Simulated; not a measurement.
Runs of the program on LaNiC2. The structure is orthorhombic, space group Amm2 (No. 38). The conventional cell has a = 3.997 Å, b = 4.539 Å, c = 6.119 Å, α = 90.00°, β = 90.00°, γ = 90.00°. La (site symmetry mm2) is surrounded by 8 C at 2.80 to 2.83 Å and 6 Ni at 3.10 to 3.11 Å. Ni (site symmetry mm2) has 4 C at 1.97 to 2.02 Å as nearest neighbours. C (site symmetry m) is surrounded by 1 C at 1.36 Å. The cell is a database's computed one.

```csv
task,level,spin,cell,k mesh,cutoff (eV),points for each segment of the path,method,gap on the mesh (eV),pressure (GPa),moment (μB),largest force (eV/Å)
band structure,LDA,"non-collinear, ferromagnetic start, SOC",as given,7 × 7 × 7,420,14,-,none,(b),0.00,(a)
density of states,PBEsol,"collinear, ferromagnetic start",as given,7 × 7 × 7,420,-,-,none,-3.7,0.00,0.24
phonons,r2SCAN,"collinear, ferromagnetic start",as given,6 × 6 × 6,500,-,fd,none,-,0.00,0.11
relaxation of cell and atoms,BLYP,"collinear, ferromagnetic start",relaxed,7 × 7 × 7,420,-,-,none,0.0,0.00,-
```

Alike in all rows: potentials or basis built-in PAW; smearing fermi-dirac 0.05 eV.

Task: Fill in the values left out.

Result: (a) 0.06; (b) -7.5.

Caveats: the PAW data sets come from PBE, with cores solved anew for the run's functional, which leaves a small shift of forces and pressure; the starting moments weren't kept (some runs); the thresholds are loose for stress (some runs); the magnetic or orbital state may not be the lowest (some runs); the plane-wave basis is chosen anew once the cell has moved, so the energies of steps on either side of that aren't comparable (some runs).

A k mesh can miss the band edges, and rows without SOC leave out spin-orbit coupling on La.

A gap of «none» marks a metal or a gap under the smearing width.

Runs at the PBE level aren't shown here.

Time and hardware: 4 timed runs behind this needed 30 s to 3.8 min of wall time each, on 2 threads of Arm Neoverse V2. Among them: LDA band structure with spin-orbit coupling (4 atoms), 2 min; BLYP cell relaxation (4 atoms), 2.4 min; r2SCAN phonon run, 3.8 min. Launch command: `dft run input.yaml --threads 2 --pin off --max-ram 5120MiB --backend cpu --events-out ev --progress --plain --runs-dir out`. Each time covers all that its run computed. The hosts were shared with other jobs. The program was a development build.
